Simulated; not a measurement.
# ZnCdS2: a listed cell, distorted in several ways

Aim: see how energy, forces, stress and gap of ZnCdS2 answer to moves of single atoms, random distortions, further strains and shifts, distortions that keep the symmetry. Nothing is relaxed unless a step says so.

Program: an electronic-structure code. Level of theory: DFT PBE, scalar-relativistic, plane waves, PAW. These are calculated values, not measurements.

### Step 1. The system as given

The structure is trigonal, space group P3m1 (No. 156). Conventional cell: a = 4.011 Å, b = 4.011 Å, c = 6.631 Å, α = 90.00°, β = 90.00°, γ = 120.00°. Around Zn (site symmetry 3m) lie 4 S at 2.35 to 2.42 Å. Cd (site symmetry 3m) is surrounded by 4 S at 2.52 to 2.56 Å. Around S (site symmetry 3m) lie 3 Zn at 2.42 Å and 1 Cd at 2.56 Å. S (site symmetry 3m) has 1 Zn at 2.35 Å and 3 Cd at 2.52 Å as nearest neighbours.

Coordinates:

```
Zn Cd S
1.0
     4.01080    0.00000    0.00000
    -2.00540    3.47346    0.00000
     0.00000    0.00000    6.63060
Zn Cd S
1 1 2
Direct
  0.00000 0.00000 0.99976
  0.33333 0.66667 0.50562
  0.33333 0.66667 0.89201
  0.00000 0.00000 0.35460
```

The structure comes from the Materials Project (structure only).

### Step 2. A distortion of lower symmetry

The change: strain xx, yy, zz, yz, xz, xy = -0.6, -2.0, +4.7, -1.3, -2.3, +1.2 %; atoms moved by 0.10 Å root mean square, at most 0.14 Å.

File input.yaml:

```yaml
crystal:
  lattice:
    - [3.9872582293, 0.0483301597, -0.0906040089]
    - [-1.9517739686, 3.3805513292, 8.1369e-06]
    - [-0.1497852766, -0.086463037, 6.9433664492]
  atoms:
    - { symbol: Zn, position: [0.0065504599, 0.0032752299, 0.99071073] }
    - { symbol: Cd, position: [0.3261752476, 0.6630876288, 0.52596219] }
    - { symbol: S, position: [0.3141517006, 0.6570758553, 0.8939972614] }
    - { symbol: S, position: [0.0197892519, 0.009894626, 0.3413298186] }
basis:
  ecutwfc: 420
kpoints:
  mp_grid: { grid: [9, 9, 4] }
hamiltonian:
  xc: pbe
scf:
  occupations: { method: gaussian, width: 0.02 }
output:
  forces: true
  stress: true
  eigenvalues: true
```

Command:

```sh
dft run input.yaml --threads 1 --pin off --max-ram 1331MiB --backend cpu --events-out ev --progress --plain --runs-dir out
```

Standard output (excerpt; [...] marks lines left out):

```text
Warning: 1 symmetry operations that the atoms keep within the bar at which the run's group was sought (crystal.symmetry.tolerance 1.0e-5, or twice it) were not taken beside the 1 unitary ones that the detection took (of a slab, those that keep its plane). If the more symmetric cell is [...]
Warning: RAYON_NUM_THREADS=1 ignored (pool sized by the plan → 1); use --threads N
[...]
Pseudopotentials: kind: paw
Pseudopotential: Zn, paw, valence charge 12, recommended cutoff 420 eV (normal), Zn.paw
Pseudopotential: Cd, paw, valence charge 20, recommended cutoff 420 eV (normal), Cd.paw
Pseudopotential: S, paw, valence charge 6, recommended cutoff 420 eV (normal), S.paw
Functional definition: PBE
[...]
Crystal: 4 atoms, lattice volume = 94.184 Å³
Basis set: ecut = 420 eV, 1865 PW (Γ), exchange–correlation on 54×54×96 points (8 copies of the dense FFT grid, shifted against one another)
Bands: 27, of which v1, the nominal top of the filled ones, is band 22 counted from 1 (21 counted from 0)
Symmetry: 1 space group operations
Space group: P1 (ITA 1), of the structure as read, at distance tolerance 4.5e-5 Å
k-points: 163 of 324 (time reversal used)
[...]
SCF iter   1: F=—  HF=-13380.195503 eV  |F-HF|=—  |Δ(HF+E_count)|=         —  Δρ=7.65e-4  dr2=1.04e-3  ethr=1.77e-3  ⟨swp⟩=6.0  Hψ=19440  notcnv=0
[...]
SCF iter   8: F=-13380.196860 eV  HF=-13380.196860 eV  |F-HF|=3.29e-9  |Δ(HF+E_count)|=   6.78e-8  Δρ=2.77e-6  dr2=8.03e-9  ethr=2.27e-10  ⟨swp⟩=4.1  Hψ=15228  notcnv=0
[...]
SCF converged after 8 iterations
Free energy (F): -13380.196860 eV
[...]
E sigma→0 (E₀):  -13380.196860 eV
Fermi energy:    6.442799 eV
[...]
--- Forces (eV/Å), atoms counted from 1 ---
  atom   1  Zn    -0.24220247    -0.13987765     0.66910595
  atom   2  Cd     0.25652221     0.14810720    -0.77916661
  atom   3  S      0.35017188     0.20222072    -0.34949192
  atom   4  S     -0.36448897    -0.21044877     0.45953850
[...]
--- Stress (GPa, compression-positive) ---
       -1.224308      -1.741759       0.851555
       -1.741759       0.787342       0.491510
        0.851555       0.491511      -4.399234
  P = ⅓ Tr σ = -1.6121 GPa (-16.121 kbar)
--- Band table (eV; the first three rows and the last of 163) ---
  k-point 0: bands = ["-95.4949", "-56.5824", "-56.5633", "-56.5479", "-7.0145", "-5.7596", "-1.7053", "-1.6305", "-1.6182", "-1.4165", "-1.4144", "-0.6487", "-0.6048", "-0.2644", "-0.2301", "-0.2217", "1.0170", "4.7512", "4.8365", "5.3327", "6.0741", "6.0862", "6.7994", "8.9336", [...]
[...]
```

Wall time 67 s (1 thread of an x86-64 CPU, shared host); peak memory 0.59 GiB.

### Step 3. Random moves and strain, cell strained

What differs from the listed cell: strain xx, yy, zz, yz, xz, xy = -4.1, -3.6, -3.2, +0.4, -0.3, +0.2 %; atoms moved by 0.03 Å root mean square, at most 0.05 Å.

File input.yaml:

```yaml
crystal:
  lattice:
    - [3.8457972556, 0.0075001991, -0.0111099205]
    - [-1.916403265, 3.345460481, 0.0188582971]
    - [-0.0183667648, 0.0253952018, 6.4216044565]
  atoms:
    - { symbol: Zn, position: [-0.0026461541, -0.0029336775, 1.0005618161] }
    - { symbol: Cd, position: [0.3423215892, 0.6649364049, 0.5019375515] }
    - { symbol: S, position: [0.3269361509, 0.6668422876, 0.8925695106] }
    - { symbol: S, position: [5.65134e-05, 0.004491204, 0.3569311218] }
basis:
  ecutwfc: 420
kpoints:
  mp_grid: { grid: [9, 9, 4] }
hamiltonian:
  xc: pbe
scf:
  occupations: { method: gaussian, width: 0.02 }
output:
  forces: true
  stress: true
  eigenvalues: true
```

Command:

```sh
dft run input.yaml --threads 1 --pin off --max-ram 1331MiB --backend cpu --events-out ev --progress --plain --runs-dir out
```

Standard output (excerpt; [...] marks lines left out):

```text
Warning: RAYON_NUM_THREADS=1 ignored (pool sized by the plan → 1); use --threads N
[...]
Pseudopotentials: kind: paw
Pseudopotential: Zn, paw, valence charge 12, recommended cutoff 420 eV (normal), Zn.paw
Pseudopotential: Cd, paw, valence charge 20, recommended cutoff 420 eV (normal), Cd.paw
Pseudopotential: S, paw, valence charge 6, recommended cutoff 420 eV (normal), S.paw
Functional definition: PBE
[...]
Crystal: 4 atoms, lattice volume = 82.710 Å³
Basis set: ecut = 420 eV, 1641 PW (Γ), exchange–correlation on 54×54×90 points (8 copies of the dense FFT grid, shifted against one another)
Bands: 27, of which v1, the nominal top of the filled ones, is band 22 counted from 1 (21 counted from 0)
Symmetry: 1 space group operations
Space group: P1 (ITA 1), of the structure as read, at distance tolerance 4.4e-5 Å
k-points: 163 of 324 (time reversal used)
[...]
SCF iter   1: F=—  HF=-13380.193055 eV  |F-HF|=—  |Δ(HF+E_count)|=         —  Δρ=6.73e-4  dr2=5.44e-4  ethr=1.77e-3  ⟨swp⟩=6.2  Hψ=19660  notcnv=0
[...]
SCF iter   7: F=-13380.194232 eV  HF=-13380.194232 eV  |F-HF|=2.86e-8  |Δ(HF+E_count)|=   1.88e-7  Δρ=6.25e-6  dr2=3.20e-8  ethr=2.27e-10  ⟨swp⟩=5.2  Hψ=17776  notcnv=0
[...]
SCF converged after 7 iterations
Free energy (F): -13380.194232 eV
[...]
E sigma→0 (E₀):  -13380.194232 eV
Fermi energy:    8.393855 eV
[...]
--- Forces (eV/Å), atoms counted from 1 ---
  atom   1  Zn    -0.12769429     0.06355381    -0.07917204
  atom   2  Cd    -0.28245153     0.03481023     0.58692023
  atom   3  S      0.13584182    -0.05896628    -0.11661411
  atom   4  S      0.27430611    -0.03939792    -0.39112565
[...]
--- Stress (GPa, compression-positive) ---
        9.080467       0.407563      -0.591014
        0.407563       8.970729       0.004140
       -0.591014       0.004140       7.184582
  P = ⅓ Tr σ = 8.4119 GPa (84.119 kbar)
--- Band table (eV; the first three rows and the last of 163) ---
[... band rows left out ...]
[...]
```

Wall time 55 s (1 thread of an x86-64 CPU, shared host); peak memory 0.56 GiB.

### Step 4. A change within the space group

Against the listed cell: strain xx, yy, zz, yz, xz, xy = -1.5, -1.5, -7.5, +0.0, +0.0, +0.0 %; atoms moved by 0.15 Å root mean square, at most 0.24 Å.

File input.yaml:

```yaml
crystal:
  lattice:
    - [3.952083499, 0.0, 0.0]
    - [-1.9760417495, 3.422604708, 0.0]
    - [0.0, 0.0, 6.1356929414]
  atoms:
    - { symbol: Zn, position: [0.0, 0.0, 0.9977547625] }
    - { symbol: Cd, position: [0.33333333, 0.66666667, 0.4794989273] }
    - { symbol: S, position: [0.33333333, 0.66666667, 0.9280429231] }
    - { symbol: S, position: [0.0, 0.0, 0.3467033871] }
basis:
  ecutwfc: 420
kpoints:
  mp_grid: { grid: [9, 9, 4] }
hamiltonian:
  xc: pbe
scf:
  occupations: { method: gaussian, width: 0.02 }
output:
  forces: true
  stress: true
  eigenvalues: true
  populations: true
```

Command:

```sh
dft run input.yaml --threads 1 --pin off --max-ram 1331MiB --backend cpu --events-out ev --progress --plain --runs-dir out
```

Standard output (excerpt; [...] marks lines left out):

```text
Warning: RAYON_NUM_THREADS=1 ignored (pool sized by the plan → 1); use --threads N
[...]
Pseudopotentials: kind: paw
Pseudopotential: Zn, paw, valence charge 12, recommended cutoff 420 eV (normal), Zn.paw
Pseudopotential: Cd, paw, valence charge 20, recommended cutoff 420 eV (normal), Cd.paw
Pseudopotential: S, paw, valence charge 6, recommended cutoff 420 eV (normal), S.paw
Functional definition: PBE
[...]
Crystal: 4 atoms, lattice volume = 82.994 Å³
Basis set: ecut = 420 eV, 1641 PW (Γ), exchange–correlation on 54×54×90 points (8 copies of the dense FFT grid, shifted against one another)
Bands: 27, of which v1, the nominal top of the filled ones, is band 22 counted from 1 (21 counted from 0)
Symmetry: 6 space group operations
Space group: P3m1 (ITA 156), of the structure as read, at distance tolerance 4.4e-5 Å
k-points: 43 of 324 (time reversal used)
[...]
SCF converged after 7 iterations
Free energy (F): -13379.796303 eV
[...]
E sigma→0 (E₀):  -13379.796303 eV
Fermi energy:    8.279245 eV
[...]
--- Forces (eV/Å), atoms counted from 1 ---
  atom   1  Zn    -0.00000000    -0.00000000    -1.48423953
  atom   2  Cd     0.00000000     0.00000000     1.22765044
  atom   3  S     -0.00000000    -0.00000000    -1.76697625
  atom   4  S      0.00000000     0.00000000     2.02353828
[...]
--- Stress (GPa, compression-positive) ---
        8.282808       0.000000       0.000000
       -0.000000       8.282808       0.000000
        0.000000       0.000000      12.555293
  P = ⅓ Tr σ = 9.7070 GPa (97.070 kbar)
--- Band table (eV; the first three rows and the last of 43) ---
[... band rows left out ...]
[...]
--- Löwdin populations: 4 sites ---
  site symbol       q [e]
     0     Zn     10.6890
     1     Cd     18.7200
     2      S      7.0879
     3      S      7.0956
  spilling = 0.009261 (of n_electrons = 44.000000)
```

Wall time 21 s (1 thread of an x86-64 CPU, shared host); peak memory 0.38 GiB.

By site:

```csv
atom,Löwdin electrons
Zn1,10.69
Cd2,18.72
S3,7.09
S4,7.10
```

The Löwdin counts miss 0.41 of the 44 electrons, which the atomic orbitals do not span, so they are no charges.

### Step 5. Changed: chi_scale 0.1

input.yaml: that of step 4 with these lines changed.

```diff
@@ -18,6 +18,6 @@
   occupations: { method: gaussian, width: 0.02 }
+  initial_density: { chi_scale: 0.1 }
 output:
   forces: true
+  eigenvalues: true
   stress: true
-  eigenvalues: true
-  populations: true
```

Command:

```sh
dft run input.yaml --threads 1 --pin off --max-ram 1331MiB --backend cpu --events-out ev --progress --plain --runs-dir out
```

Standard output (excerpt; [...] marks lines left out):

```text
Warning: RAYON_NUM_THREADS=1 ignored (pool sized by the plan → 1); use --threads N
[...]
Pseudopotentials: kind: paw
Pseudopotential: Zn, paw, valence charge 12, recommended cutoff 420 eV (normal), Zn.paw
Pseudopotential: Cd, paw, valence charge 20, recommended cutoff 420 eV (normal), Cd.paw
Pseudopotential: S, paw, valence charge 6, recommended cutoff 420 eV (normal), S.paw
Functional definition: PBE
[...]
Crystal: 4 atoms, lattice volume = 82.994 Å³
Basis set: ecut = 420 eV, 1641 PW (Γ), exchange–correlation on 54×54×90 points (8 copies of the dense FFT grid, shifted against one another)
Bands: 27, of which v1, the nominal top of the filled ones, is band 22 counted from 1 (21 counted from 0)
Symmetry: 6 space group operations
Space group: P3m1 (ITA 156), of the structure as read, at distance tolerance 4.4e-5 Å
k-points: 43 of 324 (time reversal used)
[...]
SCF iter   1: F=—  HF=-13380.027263 eV  |F-HF|=—  |Δ(HF+E_count)|=         —  Δρ=3.46e-2  dr2=8.61e-1  ethr=3.10e-3  ⟨swp⟩=6.3  Hψ=5158  notcnv=0
[...]
SCF iter   9: F=-13379.796303 eV  HF=-13379.796303 eV  |F-HF|=3.16e-8  |Δ(HF+E_count)|=   8.25e-7  Δρ=6.31e-6  dr2=4.91e-8  ethr=2.27e-10  ⟨swp⟩=7.0  Hψ=4936  notcnv=0
[...]
SCF converged after 9 iterations
Free energy (F): -13379.796303 eV
[...]
E sigma→0 (E₀):  -13379.796303 eV
Fermi energy:    8.279247 eV
[...]
--- Forces (eV/Å), atoms counted from 1 ---
  atom   1  Zn    -0.00000000    -0.00000000    -1.48424351
  atom   2  Cd     0.00000000     0.00000000     1.22761819
  atom   3  S     -0.00000000    -0.00000000    -1.76693168
  atom   4  S      0.00000000     0.00000000     2.02352732
[...]
--- Stress (GPa, compression-positive) ---
        8.282973       0.000000       0.000000
       -0.000000       8.282973       0.000000
        0.000000       0.000000      12.555526
  P = ⅓ Tr σ = 9.7072 GPa (97.072 kbar)
--- Band table (eV; the first three rows and the last of 43) ---
[... band rows left out ...]
[...]
```

It took 19 s on 1 thread of an x86-64 CPU, shared host; peak memory 0.38 GiB.

| run | ending | energy change | pressure (GPa) | gap (eV) | force (eV/Å) | cycles | time |
| --- | --- | --- | --- | --- | --- | --- | --- |
| step 4 | converged | 0 | 9.7 | 1.77 | 2.02 | 7 | 21 s |
| variant | converged | 0.0 meV/atom | 9.7 | 1.77 | 2.02 | 9 | 19 s |

With the changed start the energy agrees within 0.5 meV/atom. Cost: 9 SCF cycles against 7.

### Step 6. A single atom displaced

What differs from the listed cell: atom 3 (S) moved by 0.38 Å.

File input.yaml:

```yaml
crystal:
  lattice:
    - [4.0108016349, 0.0, 0.0]
    - [-2.0054008175, 3.4734561054, 0.0]
    - [0.0, 0.0, 6.630601]
  atoms:
    - { symbol: Zn, position: [0.0, 0.0, 0.999764] }
    - { symbol: Cd, position: [0.33333333, 0.66666667, 0.505625] }
    - { symbol: S, position: [0.4268308485, 0.66666667, 0.892013] }
    - { symbol: S, position: [0.0, 0.0, 0.354598] }
basis:
  ecutwfc: 420
kpoints:
  mp_grid: { grid: [9, 9, 4] }
hamiltonian:
  xc: pbe
scf:
  occupations: { method: gaussian, width: 0.02 }
output:
  forces: true
  stress: true
  eigenvalues: true
```

Command:

```sh
dft run input.yaml --threads 1 --pin off --max-ram 1331MiB --backend cpu --events-out ev --progress --plain --runs-dir out
```

Standard output (excerpt; [...] marks lines left out):

```text
Warning: RAYON_NUM_THREADS=1 ignored (pool sized by the plan → 1); use --threads N
[...]
Pseudopotentials: kind: paw
Pseudopotential: Zn, paw, valence charge 12, recommended cutoff 420 eV (normal), Zn.paw
Pseudopotential: Cd, paw, valence charge 20, recommended cutoff 420 eV (normal), Cd.paw
Pseudopotential: S, paw, valence charge 6, recommended cutoff 420 eV (normal), S.paw
Functional definition: PBE
[...]
Crystal: 4 atoms, lattice volume = 92.373 Å³
Basis set: ecut = 420 eV, 1799 PW (Γ), exchange–correlation on 54×54×90 points (8 copies of the dense FFT grid, shifted against one another)
Bands: 27, of which v1, the nominal top of the filled ones, is band 22 counted from 1 (21 counted from 0)
Symmetry: 1 space group operations
Space group: P1 (ITA 1), of the structure as read, at distance tolerance 4.5e-5 Å
k-points: 163 of 324 (time reversal used)
[...]
SCF iter   1: F=—  HF=-13380.096450 eV  |F-HF|=—  |Δ(HF+E_count)|=         —  Δρ=9.18e-4  dr2=1.69e-3  ethr=1.77e-3  ⟨swp⟩=6.2  Hψ=19614  notcnv=0
[...]
SCF iter   7: F=-13380.097566 eV  HF=-13380.097566 eV  |F-HF|=7.03e-8  |Δ(HF+E_count)|=   6.13e-7  Δρ=9.44e-6  dr2=7.97e-8  ethr=2.27e-10  ⟨swp⟩=3.0  Hψ=16649  notcnv=0
[...]
SCF converged after 7 iterations
Free energy (F): -13380.097566 eV
[...]
E sigma→0 (E₀):  -13380.097566 eV
Fermi energy:    6.662704 eV
[...]
--- Forces (eV/Å), atoms counted from 1 ---
  atom   1  Zn     1.74617804     1.00716878     0.58005378
  atom   2  Cd     0.05944838     0.01206022     0.08502569
  atom   3  S     -1.99528941    -1.06108910    -0.72421893
  atom   4  S      0.18964099     0.04186811     0.05915777
[...]
--- Stress (GPa, compression-positive) ---
        3.248406       2.860874       1.924654
        2.860874       1.285797       1.273014
        1.924654       1.273014       0.191031
  P = ⅓ Tr σ = 1.5751 GPa (15.751 kbar)
--- Band table (eV; the first three rows and the last of 163) ---
[... band rows left out ...]
[...]
```

Run time: 65 s. Hardware: 1 thread of an x86-64 CPU, shared host; peak memory 0.58 GiB.

### Step 7. A distortion that keeps the symmetry

What differs from the listed cell: strain xx, yy, zz, yz, xz, xy = +0.1, +0.1, -8.9, +0.0, +0.0, +0.0 %; atoms moved by 0.10 Å root mean square, at most 0.16 Å.

File input.yaml:

```yaml
crystal:
  lattice:
    - [4.0148124365, 0.0, 0.0]
    - [-2.0074062183, 3.4769295615, 0.0]
    - [0.0, 0.0, 6.040477511]
  atoms:
    - { symbol: Zn, position: [0.0, 0.0, 0.9755887636] }
    - { symbol: Cd, position: [0.33333333, 0.66666667, 0.5043543305] }
    - { symbol: S, position: [0.33333333, 0.66666667, 0.9048184173] }
    - { symbol: S, position: [0.0, 0.0, 0.3672384887] }
basis:
  ecutwfc: 420
kpoints:
  mp_grid: { grid: [9, 9, 4] }
hamiltonian:
  xc: pbe
scf:
  occupations: { method: gaussian, width: 0.02 }
output:
  forces: true
  stress: true
  eigenvalues: true
```

Command:

```sh
dft run input.yaml --threads 1 --pin off --max-ram 1331MiB --backend cpu --events-out ev --progress --plain --runs-dir out
```

Standard output (excerpt; [...] marks lines left out):

```text
Warning: RAYON_NUM_THREADS=1 ignored (pool sized by the plan → 1); use --threads N
[...]
Pseudopotentials: kind: paw
Pseudopotential: Zn, paw, valence charge 12, recommended cutoff 420 eV (normal), Zn.paw
Pseudopotential: Cd, paw, valence charge 20, recommended cutoff 420 eV (normal), Cd.paw
Pseudopotential: S, paw, valence charge 6, recommended cutoff 420 eV (normal), S.paw
Functional definition: PBE
[...]
Crystal: 4 atoms, lattice volume = 84.320 Å³
Basis set: ecut = 420 eV, 1641 PW (Γ), exchange–correlation on 54×54×90 points (8 copies of the dense FFT grid, shifted against one another)
Bands: 27, of which v1, the nominal top of the filled ones, is band 22 counted from 1 (21 counted from 0)
Symmetry: 6 space group operations
Space group: P3m1 (ITA 156), of the structure as read, at distance tolerance 4.4e-5 Å
k-points: 43 of 324 (time reversal used)
[...]
SCF iter   1: F=—  HF=-13380.136462 eV  |F-HF|=—  |Δ(HF+E_count)|=         —  Δρ=7.94e-4  dr2=1.14e-3  ethr=1.77e-3  ⟨swp⟩=6.2  Hψ=5171  notcnv=0
[...]
SCF iter   7: F=-13380.137412 eV  HF=-13380.137412 eV  |F-HF|=1.06e-7  |Δ(HF+E_count)|=   6.53e-7  Δρ=9.52e-6  dr2=7.47e-8  ethr=2.27e-10  ⟨swp⟩=3.0  Hψ=4463  notcnv=0
[...]
SCF converged after 7 iterations
Free energy (F): -13380.137412 eV
[...]
E sigma→0 (E₀):  -13380.137412 eV
Fermi energy:    7.955108 eV
[...]
--- Forces (eV/Å), atoms counted from 1 ---
  atom   1  Zn     0.00000000     0.00000000     0.58552159
  atom   2  Cd    -0.00000000     0.00000000    -0.57931344
  atom   3  S     -0.00000000     0.00000000     0.35704971
  atom   4  S      0.00000000    -0.00000000    -0.36321859
[...]
--- Stress (GPa, compression-positive) ---
        4.269700      -0.000000       0.000000
       -0.000000       4.269700       0.000000
        0.000000       0.000000      10.290844
  P = ⅓ Tr σ = 6.2767 GPa (62.767 kbar)
--- Band table (eV; the first three rows and the last of 43) ---
[... band rows left out ...]
[...]
```

It took 19 s on 1 thread of an x86-64 CPU, shared host; peak memory 0.39 GiB.

### Step 8. Summary of results

| step | case | energy (meV/atom) | pressure (GPa) | largest force (eV/Å) | gap on the mesh (eV) |
| --- | --- | --- | --- | --- | --- |
| 2 | a distortion of lower symmetry | +0.0 | -1.6 | 0.83 | 0.71 |
| 3 | random moves and strain, cell strained | +0.7 | 8.4 | 0.65 | 1.65 |
| 4 | a change within the space group | +100.1 | 9.7 | 2.02 | 1.77 |
| 6 | a single atom displaced | +24.8 | 1.6 | 2.37 | 1.36 |
| 7 | a distortion that keeps the symmetry | +14.9 | 6.3 | 0.59 | 1.46 |

Energies are counted from step 2, with the smearing taken to zero. 

What this shows: Among the distorted cells of the listed formula and level the largest force, 2.37 eV/Å, acts on S3 in step 6. Among the distorted cells of the listed formula and level the gap runs from 0.71 eV to 1.77 eV.

The gaps are Kohn-Sham values of a semilocal functional, not quasiparticle or optical gaps. Such gaps usually fall short of the measured ones.
